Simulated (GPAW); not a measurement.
# FeAs2 (Lollingite) (Pnnm) in GPAW: reference runs

Aim: a first look at FeAs2 (Lollingite) with PBEsol, on the cell as given.

Everything below comes from runs of GPAW 26.7.0. Logs are shortened: lines on timing, memory, paths and dates and some standing lists are left out, and cuts for length are marked. The log counts tension as positive stress, the text compression.

## (1) Starting point

The structure is orthorhombic, space group Pnnm (No. 58). Conventional cell: a = 5.301 Å, b = 5.986 Å, c = 2.882 Å, α = 90.00°, β = 90.00°, γ = 90.00°. As (site symmetry m) has 3 Fe at 2.36 to 2.39 Å and 1 As at 2.49 Å as nearest neighbours. Fe (site symmetry 2/m) has 6 As at 2.36 to 2.39 Å as nearest neighbours.

## (2) Single point, PBEsol, collinear spin, ferromagnetic start

File run.py:

```python
from ase import Atoms
from ase.dft.bandgap import bandgap
from ase.io import write
from ase.units import Bohr, GPa
from gpaw import GPAW, PW, setup_paths
from gpaw.elf import elf_from_dft_calculation

setup_paths.insert(0, '.')

atoms = Atoms(['As', 'As', 'As', 'As', 'Fe', 'Fe'],
              cell=[[5.3012, 0.0, 0.0],
                    [0.0, 5.9858, 0.0],
                    [0.0, 0.0, 2.8822]],
              scaled_positions=[[0.3237, 0.8624, 0.5],
                                [0.6763, 0.1376, 0.5],
                                [0.8237, 0.6376, 0.0],
                                [0.1763, 0.3624, 0.0],
                                [0.5, 0.5, 0.5],
                                [0.0, 0.0, 0.0]],
              pbc=True)
atoms.set_initial_magnetic_moments([0.0, 0.0, 0.0, 0.0, 3.0, 3.0])

calc = GPAW(mode=PW(600),
            xc='PBEsol',
            kpts={'size': (5, 5, 9), 'gamma': True},
            occupations={'name': 'fermi-dirac', 'width': 0.05},
            nbands=36,
            convergence={'density': 1e-05, 'energy': 1e-05},
            maxiter=150,
            txt='gpaw.txt')
atoms.calc = calc
energy = atoms.get_potential_energy()
forces = atoms.get_forces()
stress = atoms.get_stress()
calc.write('gs.gpw')
write('result.traj', atoms)
print(f'Energy: {energy:.6f} eV')
print('Forces (eV/A):')
print(forces.round(4))
print('Stress (GPa):', (stress / GPa).round(3))
print('Moments:', calc.get_magnetic_moments().round(3))
print('Fermi level:', round(calc.get_fermi_level(), 4), 'eV')
print(f'Gap: {bandgap(calc)[0]:.4f} eV, direct: {bandgap(calc, direct=True)[0]:.4f} eV')

# fields on the real-space grid
write('density.cube', atoms, data=calc.get_pseudo_density() * Bohr**3)
write('potential.cube', atoms, data=calc.get_electrostatic_potential())
write('spin.cube', atoms, data=(calc.get_pseudo_density(spin=0) - calc.get_pseudo_density(spin=1)) * Bohr**3)
write('elf.cube', atoms, data=elf_from_dft_calculation(calc).data)
```

Potentials or basis: PAW data sets generated in the run's folder for this functional, pw.

Command:

```console
gpaw-setup -f PBEsol As Fe
OMP_NUM_THREADS=1 python run.py
```

gpaw.txt:

```text
__  _  _
 | _ |_)|_||  |
 |__||  | ||/\| - 26.7.0

Input parameters:
  mode=PW(ecut=600.0),
  convergence={'density': 1e-05, 'energy': 1e-05},
  kpts=MonkhorstPack(size=(5, 5, 9), gamma=True),
  maxiter=150,
  nbands=36,
  occupations=Occupations(name='fermi-dirac', width=0.05),
  xc=XC(name='PBEsol')

Diagonalizing LCAO Hamiltonian
Converting LCAO to pw mode
     .------------.
    /|            |
   / |            |
  /  |   As       |
 *   .---Fe-------.
 |  /     As  As /
 | /            /
 |/  As        /
 Fe-----------*

Atoms  # Å, Bohr magnetons
|   | symbol |        x |        y |        z |    initial magnetic moments |
|---|--------|----------|----------|----------|-----------------------------|
| 0 |     As | 1.715998 | 5.162154 | 1.441100 | ( 0.0000,  0.0000,  0.0000) |
| 1 |     As | 3.585202 | 0.823646 | 1.441100 | ( 0.0000,  0.0000,  0.0000) |
| 2 |     As | 4.366598 | 3.816546 | 0.000000 | ( 0.0000,  0.0000,  0.0000) |
| 3 |     As | 0.934602 | 2.169254 | 0.000000 | ( 0.0000,  0.0000,  0.0000) |
| 4 |     Fe | 2.650600 | 2.992900 | 1.441100 | ( 0.0000,  0.0000,  3.0000) |
| 5 |     Fe | 0.000000 | 0.000000 | 0.000000 | ( 0.0000,  0.0000,  3.0000) |

Unit cell  # Å
| periodic |        x |        y |        z |  lengths |    angles |
|----------|----------|----------|----------|----------|-----------|
|      yes | 5.301200 | 0.000000 | 0.000000 | 5.301200 | 90.000000 |
|      yes | 0.000000 | 5.985800 | 0.000000 | 5.985800 | 90.000000 |
|      yes | 0.000000 | 0.000000 | 2.882200 | 2.882200 | 90.000000 |

Number of symmetries: 4
Symmetry operations  # r_c * U_cc + t_c -> r_c
|   | kind |            matrix            |
|---|------|------------------------------|
| 0 |  E   |  1, 0, 0,  0, 1, 0,  0, 0, 1 |
| 1 |  σ   |  1, 0, 0,  0, 1, 0,  0, 0,-1 |
| 2 |  C2  | -1, 0, 0,  0,-1, 0,  0, 0, 1 |
| 3 |  i   | -1, 0, 0,  0,-1, 0,  0, 0,-1 |

BZ-sampling:
  Number of BZ points: 225
  Number of IBZ points: 65

  Monkhorst-Pack size: [5, 5, 9]
  Monkhorst-Pack shift: [0, 0, 0]

K-points  # in reciprocal-cell coordinates
|     |                                coordinates |     weight |
|-----|--------------------------------------------|------------|
|   0 | (  0.00000000,   0.00000000,   0.00000000) | 0.00444444 |
|   1 | (  0.00000000,   0.00000000,   0.11111111) | 0.00888889 |
|   2 | (  0.00000000,   0.00000000,   0.22222222) | 0.00888889 |
|   3 | (  0.00000000,   0.00000000,   0.33333333) | 0.00888889 |
|   4 | (  0.00000000,   0.00000000,   0.44444444) | 0.00888889 |
|   5 | (  0.00000000,   0.20000000,   0.00000000) | 0.00888889 |
|   6 | (  0.00000000,   0.20000000,   0.11111111) | 0.01777778 |
|   7 | (  0.00000000,   0.20000000,   0.22222222) | 0.01777778 |
|   8 | (  0.00000000,   0.20000000,   0.33333333) | 0.01777778 |
|   9 | (  0.00000000,   0.20000000,   0.44444444) | 0.01777778 |
| ... |                                            |            |
|  64 | (  0.40000000,   0.40000000,   0.44444444) | 0.01777778 |

Plane wave coefficients: 3070
Cutoff: 600.0 eV

Spin-components: 2 (collinear spins)
Bands:           36
Projectors:      32
Spin-degeneracy: 1
Datatype:        complex128

Parallelization:
  kpt:    1
  domain: 1
  band:   1

Density:
  Valence electrons: 36.0
  Components: 2
  Grid points: [30 35 18]
  Charge: 0.0  # |e|

Potential:
  Grid points: [30 35 18]

species:
  As:
    name:    Arsenic
    Z:       33.0
    valence: 5
    core:    28
    charge:  0.0  # [|e|]
    compensation charges:
      type: gauss
      rc: 0.33  # [Å]
      lmax: 2
    cutoffs:
      filter: 1.87  # [Å]
      core: 2.96  # [Å]
    projectors
    | kind |    occ | energy [eV] | rcut [Å] |
    |------|--------|-------------|----------|
    |   4s |  2.000 |     -14.495 |    1.058 |
    |   4p |  3.000 |      -5.197 |    1.058 |
    |    s |        |      12.716 |    1.058 |
    |    p |        |      22.014 |    1.058 |
    |    d |        |       0.000 |    1.058 |

    Using partial waves for As as LCAO basis

  Fe:
    name:    Iron
    Z:       26.0
    valence: 8
    core:    18
    charge:  0.0  # [|e|]
    compensation charges:
      type: gauss
      rc: 0.33  # [Å]
      lmax: 2
    cutoffs:
      filter: 2.06  # [Å]
      core: 2.67  # [Å]
    projectors
    | kind |    occ | energy [eV] | rcut [Å] |
    |------|--------|-------------|----------|
    |   4s |  2.000 |      -5.310 |    1.164 |
    |   4p |  0.000 |      -1.300 |    1.058 |
    |   3d |  6.000 |      -7.529 |    1.058 |
    |    s |        |      21.902 |    1.164 |
    |    p |        |      25.911 |    1.058 |
    |    d |        |      19.682 |    1.058 |

    Using partial waves for Fe as LCAO basis

Reference energy: -315012.071517  # eV

eigensolver:
[... 26 lines left out ...]
convergence criteria:
- Maximum integral of absolute [dens]ity change: 1e-05 electrons / valence electron
- Maximum [total energy] change in last 3 cyles: 1e-05 eV / valence electron
- Maximum integral of absolute [eigenst]ate change: 4e-08 eV^2 / valence electron
maximum number of iterations: 150

SCF iterations
|iter     | |      energy | eigst |  dens |  magmom |
|---------|-|-------------|-------|-------|---------|
|iter:   1| |  -42.343171 | +0.38 |       |  +6.0070|
|iter:   2| |  -41.228538 | -1.54 | -0.59 |  +5.8008|
|iter:   3| |  -40.931541 | -2.15 | -0.71 |  +5.1103|
|iter:   4| |  -41.113345 | -2.41 | -0.86 |  +3.7700|
|iter:   5| |  -41.635615 | -2.29 | -1.15 |  +2.2135|
|iter:   6| |  -41.992274 | -2.17 | -1.17 |  +2.0119|
|iter:   7| |  -41.646789 | -2.21 | -1.08 |  +1.0090|
|iter:   8| |  -41.831315 | -2.31 | -1.23 |  +0.2078|
|iter:   9| |  -41.736486 | -2.70 | -1.24 |  +0.4403|
|iter:  10| |  -41.789685 | -2.57 | -1.65 |  -0.5738|
|iter:  11| |  -41.789745 | -3.03 | -1.62 |  +0.1891|
|iter:  12| |  -41.802996 | -3.27 | -2.01 |  -0.0905|
|iter:  13| |  -41.803171 | -4.19 | -2.39 |  +0.0346|
|iter:  14| |  -41.803467 | -5.05 | -2.76 |  +0.0068|
|iter:  15| |  -41.803491c| -5.68 | -3.28 |  -0.0042|
|iter:  16| |  -41.803498c| -6.16 | -3.32 |  -0.0038|
|iter:  17| |  -41.803518c| -6.34 | -3.48 |  +0.0010|
|iter:  18| |  -41.803515c| -7.68c| -3.94 |  -0.0002|
|iter:  19| |  -41.803514c| -7.89c| -4.43 |  -0.0003|
|iter:  20| |  -41.803514c| -7.85c| -4.63 |  -0.0001|
|iter:  21| |  -41.803515c| -8.31c| -5.10c|  -0.0000|

Converged in 21 steps
Energy contributions relative to reference atoms: (reference = -315012.071517)

Energy contributions:
  Kinetic:          45.880955
  Coulomb:         -40.258687
  Zero:              0.129970
  External:          0.000000
  Xc:              -47.554111
  Entropy:          -0.003284
  Spinorbit:         0.000000
  ----------------------------
  Free energy:     -41.805156
  Extrapolated:    -41.803515

dipole moment: (-12.963427, -14.637531, -26.159523)  # |e|*Ang

Total magnetic moment: (0.000000, 0.000000, -0.000023)

Local magnetic moments
|        x |        y |         z |
|----------|----------|-----------|
| 0.000000 | 0.000000 | -0.000004 |  # As   0
| 0.000000 | 0.000000 | -0.000004 |  # As   1
| 0.000000 | 0.000000 | -0.000002 |  # As   2
| 0.000000 | 0.000000 | -0.000002 |  # As   3
| 0.000000 | 0.000000 | -0.000012 |  # Fe   4
| 0.000000 | 0.000000 |  0.000022 |  # Fe   5

Fermi level: 8.982
Eigenvalues  # (at kpt = [0.000, 0.000, 0.000])
| band index |      eig [eV] | occ [0-1] |      eig [eV] | occ [0-1] |
|------------|---------------|-----------|---------------|-----------|
|          0 |        -5.556 |     1.000 |        -5.556 |     1.000 |
|        ... |               |           |               |           |
|         10 |         7.199 |     1.000 |         7.199 |     1.000 |
|         11 |         7.583 |     1.000 |         7.583 |     1.000 |
|         12 |         7.750 |     1.000 |         7.750 |     1.000 |
|         13 |         7.768 |     1.000 |         7.768 |     1.000 |
|         14 |         8.262 |     1.000 |         8.262 |     1.000 |
|         15 |         8.631 |     0.999 |         8.631 |     0.999 |
[... 8 lines left out ...]
|         24 |        15.154 |     0.000 |        15.154 |     0.000 |
|         25 |        15.276 |     0.000 |        15.276 |     0.000 |
|        ... |               |           |               |           |
|         35 |        21.967 |     0.000 |        22.614 |     0.000 |

Gap: 0.276 eV
Transition (v -> c):
  (s=0, k=12, n=17, [0.00, 0.40, 0.22]) -> (s=1, k=3, n=18, [0.00, 0.00, 0.33])
Direct/indirect transitions are different
Direct gap: 0.494 eV
Transition at: (s=1, k=8, n=17, [0.00, 0.20, 0.33])

Forces  # eV/Ang
|        x |        y |       z |
|----------|----------|---------|
| -0.25328 | -0.16524 | 0.00000 |  # As   0
|  0.25328 |  0.16524 | 0.00000 |  # As   1
| -0.25347 |  0.16522 | 0.00000 |  # As   2
|  0.25347 | -0.16522 | 0.00000 |  # As   3
|  0.00000 |  0.00000 | 0.00000 |  # Fe   4
|  0.00000 |  0.00000 | 0.00000 |  # Fe   5

Stress tensor  # eV/Ang^3
|         x |         y |        z |
|-----------|-----------|----------|
|  0.029770 | -0.000000 | 0.000000 |
| -0.000000 |  0.029821 | 0.000000 |
|  0.000000 |  0.000000 | 0.028804 |

# Writing to gs.gpw (mode='')
```

Run time: 9.5 min. Hardware: 1 thread of Arm Neoverse V1, shared host; peak memory 0.46 GiB.

Results:

```
Free energy            : -41.8052 eV
Pressure               : -4.7 GPa
Largest force          : 0.303 eV/Å
Band gap on the k mesh : 0.28 eV, indirect (least direct gap 0.49 eV)
Net moment             : 0.00 μB per cell
```

Forces in eV/Å, atoms in the order of the input:
```
As  -0.253 -0.165  0.000
As   0.253  0.165  0.000
As  -0.253  0.165  0.000
As   0.253 -0.165  0.000
Fe   0.000  0.000  0.000
Fe   0.000  0.000  0.000
```

Caveat: the starting moments collapsed, and a magnetic state may lie lower; an odd mesh through Γ misses points on the zone boundary, where band edges often lie.
